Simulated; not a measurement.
**Tl3VSe4: the band gap up the ladder of functionals**

One table from this session's results is given with a row withheld; the runs are named, their logs left out.

The runs shown are made with an electronic-structure code. PAW datasets, plane waves. (Simulation; spin polarisation is off.)

### The structure to begin with

The cell was relaxed beforehand with r2SCAN+rVV10.

The symmetry is I-43m (No. 217, cubic); conventional cell a = 7.729 Å, 28.86 Å³ an atom. V has 4 Se at 2.28 Å; Tl has 4 Se at 3.16 Å; Se has 1 V at 2.28 Å and 3 Tl at 3.16 Å.

The structure in full:

```cif
data_structure
_symmetry_space_group_name_H-M 'P 1'
_symmetry_Int_Tables_number 1
_cell_length_a 6.6937
_cell_length_b 6.6937
_cell_length_c 6.6937
_cell_angle_alpha 109.471
_cell_angle_beta 109.471
_cell_angle_gamma 109.471
_cell_volume 230.88
loop_
_atom_site_label
_atom_site_type_symbol
_atom_site_fract_x
_atom_site_fract_y
_atom_site_fract_z
_atom_site_occupancy
V1 V 0.00000 0.00000 0.00000 1
Tl1 Tl 0.50000 0.50000 0.00000 1
Tl2 Tl 0.50000 0.00000 0.50000 1
Tl3 Tl 0.00000 0.50000 0.50000 1
Se1 Se 0.65933 0.65933 0.65933 1
Se2 Se 0.34067 0.00000 0.00000 1
Se3 Se 0.00000 0.34067 0.00000 1
Se4 Se 0.00000 0.00000 0.34067 1
```

Set-up of the first run:

Input file input.yaml:

```yaml
crystal:
  lattice:
    - [-3.8646128582, 3.8646128582, 3.8646128582]
    - [3.8646128582, -3.8646128582, 3.8646128582]
    - [3.8646128582, 3.8646128582, -3.8646128582]
  atoms:
    - { symbol: V, position: [0.0, 0.0, 0.0] }
    - { symbol: Tl, position: [0.5, 0.5, 0.0] }
    - { symbol: Tl, position: [0.5, 0.0, 0.5] }
    - { symbol: Tl, position: [0.0, 0.5, 0.5] }
    - { symbol: Se, position: [0.6593294393, 0.6593294393, 0.6593294393] }
    - { symbol: Se, position: [0.3406705607, 0.0, 0.0] }
    - { symbol: Se, position: [0.0, 0.3406705607, 0.0] }
    - { symbol: Se, position: [0.0, 0.0, 0.3406705607] }
kpoints:
  mp_grid: { grid: [6, 6, 6] }
  band_path:
    path:
      - [[0.0, 0.0, 0.0], [0.5, -0.5, 0.5], [1.034721532677e-18, -1.034721532677e-18, 0.5], [0.0, 0.0, 0.0], [0.25, 0.25, 0.25], [0.5, -0.5, 0.5]]
      - [[0.25, 0.25, 0.25], [1.034721532677e-18, -1.034721532677e-18, 0.5]]
    npoints: 10
hamiltonian:
  xc: pbe
scf:
  occupations: { method: fermi_dirac, width: 0.02 }
  n_extra_bands: 6
output:
  forces: true
  stress: true
  eigenvalues: true
```

On the command line:

```
$ dft run input.yaml --threads 4 --pin off --max-ram 5529MiB --backend cpu --events-out ev --progress --plain --runs-dir out
```

Steps of the session up to this table: Band structure with PBE; r2SCAN at the same geometry; Single point with HSE06; Single point with PBE+SOC; PBE0 at the same geometry.

One table of the session follows, with a row left open; its other results are not shown here.

| level | gap (eV) |
| --- | --- |
| PBE | 1.57 |
| r2SCAN | ? |
| HSE06 | 2.30 |
| PBE+SOC | 1.52 |
| PBE0 | 2.99 |

Q: Estimate the row for r2SCAN from the others.

**Answer.** gap (eV): 1.77. In the column «gap (eV)» it lies between PBE (1.57) and HSE06 (2.30).

Meshes: PBE 6×6×6, r2SCAN 6×6×6, HSE06 4×4×4, PBE+SOC 6×6×6, PBE0 4×4×4

PBE+SOC gives the least gap, 1.52 eV, and PBE0 the largest, 2.99 eV. Against HSE06, PBE is short by 0.73 eV, at 68 % of it, and r2SCAN 77 %. PBE0 lies 0.68 eV above HSE06, which differs from it by screening the long-range exchange. The levels disagree on whether the gap is direct.

To keep in mind: Warnings in the runs' records: stress exchange threshold loose, stress scf threshold loose.

Cost: 5 timed runs behind this (inputs of 8 atoms) took 17 s to 3.3 min of wall time each (median 94 s), on 4 threads of Arm Neoverse V1. For example: PBE band structure, 17 s; r2SCAN single point, 17 s; PBE0 single point, 3.2 min; HSE06 single point, 3.3 min. The times give a sense of scale, and aren't a controlled comparison. The hosts were shared, and the program was a development build.
